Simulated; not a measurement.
Two runs on LuAl$_{2}$Ge$_{2}$

The geometry is COD entry 1537026, unchecked; take it as a test cell.

First run: DFT, PBE, all-electron LAPW, scalar-relativistic.

Command: `dft run input.yaml --threads 2 --pin off --max-ram 5120MiB --backend cpu --events-out ev --progress --plain --runs-dir out` The run took 49 s on 2 threads of Intel(R) Xeon(R) Processor @ 2.70GHz, on a shared host, peak memory 0.75 GiB.

```yaml
crystal:
  lattice:
    - [4.1600018707, 0.0, 0.0]
    - [-2.0800009354, 3.6026672998, 0.0]
    - [0.0, 0.0, 6.615]
  atoms:
    - { symbol: Lu, position: [0.0, 0.0, 0.0] }
    - { symbol: Al, position: [0.3333333333, 0.6666666667, 0.6415] }
    - { symbol: Al, position: [0.6666666667, 0.3333333333, 0.3585] }
    - { symbol: Ge, position: [0.3333333333, 0.6666666667, 0.25137] }
    - { symbol: Ge, position: [0.6666666667, 0.3333333333, 0.74863] }
kpoints:
  mp_grid: { grid: [8, 8, 4] }
scf:
  occupations: { method: gaussian, width: 0.05 }
hamiltonian:
  xc: pbe
  pseudopotentials: { kind: all_electron, lapw: { basis_error: 0.0005 } }
output:
  forces: true
  stress: true
  eigenvalues: true
```

Result: converged; pressure 2.34 GPa; largest force 0.064 eV/Å; 10 SCF iterations.

No spin–orbit coupling, which matters for the heavy atoms here.

The input is then changed:

```diff
@@ -11,7 +11,8 @@
     - { symbol: Ge, position: [0.6666666667, 0.3333333333, 0.74863] }
 kpoints:
-  mp_grid: { grid: [8, 8, 4] }
+  mp_grid: { grid: [8, 8, 4], shift: [0.5, 0.5, 0.5] }
 scf:
   occupations: { method: gaussian, width: 0.05 }
+  mixing: { algorithm: anderson, beta: 0.3, ndim: 16 }
 hamiltonian:
   xc: pbe
```

Problem. What does the second run give?

Solution. It converged; energy at zero smearing -4.3 meV/atom from the first run; pressure 2.35 GPa; largest force 0.057 eV/Å; 10 SCF iterations.
